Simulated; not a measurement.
**What settings do to one calculation: P started in the widest void in wurtzite AlP, 17 atoms, charge +1**

unnamed code (PAW, plane waves), atoms fixed. The base input:

```yaml
crystal:
  lattice:
    - [7.723336, 0.000000, 0.000000]
    - [0.000000, 6.688606, 0.000000]
    - [0.000000, 0.000000, 6.337990]
  atoms:
    - { symbol: Al, position: [0.995271, 0.353365, 0.984162] }
    - { symbol: Al, position: [0.488627, 0.341669, 0.992376] }
    - { symbol: Al, position: [0.248118, 0.831067, 0.989321] }
    - { symbol: Al, position: [0.754006, 0.857707, 0.990015] }
    - { symbol: Al, position: [0.246936, 0.175553, 0.491782] }
    - { symbol: Al, position: [0.011740, 0.677042, 0.492935] }
    - { symbol: Al, position: [0.754924, 0.169589, 0.492341] }
    - { symbol: Al, position: [0.493394, 0.667609, 0.506420] }
    - { symbol: P, position: [0.993370, 0.317204, 0.377578] }
    - { symbol: P, position: [0.511511, 0.324315, 0.371151] }
    - { symbol: P, position: [0.247966, 0.853281, 0.379443] }
    - { symbol: P, position: [0.747948, 0.834125, 0.386364] }
    - { symbol: P, position: [0.251667, 0.155087, 0.867358] }
    - { symbol: P, position: [0.995957, 0.691832, 0.888668] }
    - { symbol: P, position: [0.753085, 0.165883, 0.873152] }
    - { symbol: P, position: [0.494870, 0.678887, 0.877050] }
    - { symbol: P, position: [0.811692, 0.457781, 0.179333] }
kpoints:
  mp_grid: { grid: [2, 2, 2], shift: [0.5, 0.5, 0.5] }
hamiltonian:
  xc: pbesol
total_charge: 1
scf:
  occupations: { method: fermi_dirac, width: 0.01 }
output:
  forces: true
  eigenvalues: true
  populations: true
  charged_corrections: { epsilon: 10 }
```

Command:

```sh
dft run in.yaml --threads 8 --pin off --max-ram 13300MiB --runs-dir r --events-out ev --progress --plain
```

It converged in 8 iterations and 1 s of wall time on a shared host; largest force component 4.57 eV/Å. The cutoff was the default, 420 eV. The base isn't a converged reference: it has few k points, and its atoms are unrelaxed. Each run below changes the keys shown and caps the iterations.

```csv
run,changed,ending,iterations,free energy less the base (meV per atom),rms change of forces (eV/Å),change of pressure (GPa),"wall time (s, shared host)"
1,"xc revpbe, max_iter 80",converged,8,other zero,0.086,–,0.9 CPU
2,"max_iter 90, k points a 2×2×2 mesh centred on Γ",converged,8,1.4,0.163,–,0.8 CPU
3,"dispersion d4, max_iter 90",converged,8,other zero,0.003,–,0.9 CPU
4,"max_iter 70, k points a 2×2×2 mesh centred on Γ",converged,8,1.4,0.163,–,0.8 CPU
5,"max_iter 50, k points the Γ point alone",converged,8,49.9,0.554,–,0.5 CPU
6,"dispersion rvv10, max_iter 80",refused,–,–,–,–,–
7,"occupations gaussian, max_iter 60",converged,8,0.2,0.010,–,0.9 CPU
8,"max_iter 50, total_charge 2",converged,8,other zero,0.387,–,0.8 CPU
```

«Other zero»: another functional, charge or dispersion term moves the zero of energy, so the difference says nothing of accuracy.

Which changes leave the result alone, and which of the same physical model moves the forces most?

None leaves the forces within 0.002 eV/Å. Run 5 (max_iter 50, k points the Γ point alone) moves them most among the runs with the same functional, charge and dispersion term, by 0.554 eV/Å.

Why did some runs give no result?

- run 6: inconsistent input (hamiltonian.dispersion, hamiltonian.xc): `dispersion: rvv10` has no transferable b for PBE exchange — Sabatini et al. (2013) fitted b=6.3 to rPW86, and the PBE refits of Peng & Perdew (2017) are task-dependent (b=6.6 S22 / b=10.0 layered). …

Hardware used for the timed runs behind this: 8 threads of Intel Xeon 6975P-C. The machines were shared, and the program was a development build.
